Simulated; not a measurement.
The calculation used DFT PBE, scalar-relativistic, plane waves, PAW. Settings: cutoff 420 eV, Γ-centred meshes spaced at most about 0.3 Å⁻¹ (2π included), Gaussian smearing. No spin polarisation.

These are static total energies at zero pressure.

Problem. Order these relaxed structures of Rb2PdC2 by energy, lowest first, with the energy over the lowest of them.
1.

```xyz
5
Lattice="5.7034 0.0000 0.0000 -2.8517 4.9393 0.0000 0.0000 0.0000 5.2101" Properties=species:S:1:pos:R:3 pbc="T T T"
Rb    0.0000    3.2929    2.6051
Rb    2.8517    1.6464    2.6051
Pd    0.0000    0.0000    0.0000
C     0.0000    0.0000    1.9693
C     0.0000    0.0000    3.2408
```

2.

```xyz
5
Lattice="5.4627 0.0000 0.0000 -2.7314 4.7309 0.0000 0.0000 0.0000 5.2901" Properties=species:S:1:pos:R:3 pbc="T T T"
Rb    0.0000    3.1539    1.4761
Rb    2.7314    1.5770    3.8140
Pd    0.0000    0.0000    0.0000
C     0.0000    0.0000    2.0094
C     0.0000    0.0000    3.2807
```

Solution. 2 (0 meV/atom), 1 (131 meV/atom). Forms: cell 2 P-3m1; cell 1 P6/mmm. Counting C atoms around Pd and Rb (those within 1.25 times the shortest such distance or 1.15 times the sum of covalent radii, 1.27 where that leaves under three; a plus sign parts nearer from farther groups): cell 2 has Rb 3+3, Pd 2; cell 1 has Rb 6, Pd 2. Cell 2 and cell 1 both hold C–C pairs. Origin: cell 1, invented; cell 2, reached from a cell as deposited in COD, among other starts.

Cells relaxed within their symmetry can be saddle points. Some types were kept out of the candidates beforehand, so the set may lack a known form.
